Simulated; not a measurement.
Crystal: AlRh.

```
Rh Al
1.0
     2.97732    0.00000    0.00000
     0.00000    2.97732    0.00000
     0.00000    0.00000    2.97732
Rh Al
1 1
Direct
  0.50000 0.50000 0.50000
  0.00000 0.00000 0.00000
```

The cell comes from a database or a generator and needn't be the stable form of this composition.

Base run:

```yaml
Program: an electronic-structure code
Functional: PBEsol
Potentials_or_basis: built-in PAW
Cutoff: "420 eV (not typed: the program's choice for these potentials)"
k_mesh: 9 × 9 × 9
Occupations: fermi-dirac, width 0.05 eV
Spin: no spin polarisation
```

Its results: band gap on the k mesh none (metal or under the smearing width); pressure -1.2 GPa.

**Question.** After a change of settings the same cell gave: band gap on the k mesh none (metal or under the smearing width); pressure -6.2 GPa. Which change was it?
A. functional from PBEsol to PBE; occupations from fermi-dirac, width 0.05 eV to gaussian, width 0.011 eV
B. functional from PBEsol to LDA
C. functional from PBEsol to PBE
D. functional from PBEsol to r2SCAN; cutoff from 420 eV (not typed: the program's choice for these potentials) to 500 eV (not typed: the program's choice for these potentials)

**Answer.** B.

LDA binds more tightly than PBEsol, so the same cell stands under less pressure.

Caveats: the PAW data sets come from PBE, with cores solved anew for the run's functional, which leaves a small shift of forces and pressure.

Cost: 7 timed runs behind this (inputs of 2 atoms) took 0.45 to 1.4 s of wall time each (median 0.7 s), on 2 threads of various Arm Neoverse and Intel Xeon processors. For example: PBE single point (2 runs), 0.45 to 0.49 s each; PBE band structure, 0.7 s; PBEsol band structure, 0.92 s; r2SCAN band structure, 1.4 s. The times give a sense of scale, and aren't a controlled comparison. The hosts were shared, so the times are rough. The program was a development build.
